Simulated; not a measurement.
Input and command of a calculation (plane waves; scalar-relativistic PAW potentials unless the input names others):

```yaml
crystal:
  lattice:
    - [1.7857375322, -1.7857375322, 0.0]
    - [1.7857375322, 0.0, -1.7857375322]
    - [8.8750009364, 8.8750009364, 8.8750009364]
  atoms:
    - { symbol: C, position: [0.6666666667, 0.6666666667, 0.2180041563] }
    - { symbol: C, position: [0.0, 0.0, 0.083864262] }
    - { symbol: C, position: [0.3333333333, 0.3333333333, 0.3521440507] }
    - { symbol: C, position: [0.6666666667, 0.6666666667, 0.6204238394] }
    - { symbol: C, position: [1.0, 1.0, 0.4862839451] }
    - { symbol: C, position: [0.3333333333, 0.3333333333, 0.7545637338] }
    - { symbol: C, position: [0.6666666667, 0.6666666667, 0.3186090771] }
    - { symbol: C, position: [1.0, 1.0, 0.1844691827] }
    - { symbol: C, position: [0.3333333333, 0.3333333333, 0.4527489715] }
    - { symbol: C, position: [0.6666666667, 0.6666666667, 0.7210287602] }
    - { symbol: C, position: [0.0, 0.0, 0.5868888658] }
    - { symbol: C, position: [0.3333333333, 0.3333333333, 0.0503292884] }
basis:
  ecutwfc: 420
kpoints:
  mp_grid: { grid: [10, 10, 2], kspacing: 0.3 }
hamiltonian:
  xc: pbe
scf:
  occupations: { method: gaussian, width: 0.05 }
  max_iter: 100
output:
  forces: true
  eigenvalues: true
  stress: true
```

```bash
dft run input.yaml --threads 2 --pin off --max-ram 5120MiB --backend cpu --events-out ev --progress --plain --runs-dir out
```

**Question.** What will the program do with this input?

**Answer.** The program refuses it, because of a mesh typed together with a spacing (kpoints.mp_grid.kspacing: not typed → 0.3). Without that key it is accepted.

Abridged log:
```
Error: invalid value for `kpoints.mp_grid.kspacing`: mutually exclusive with `grid` — set one or the other
```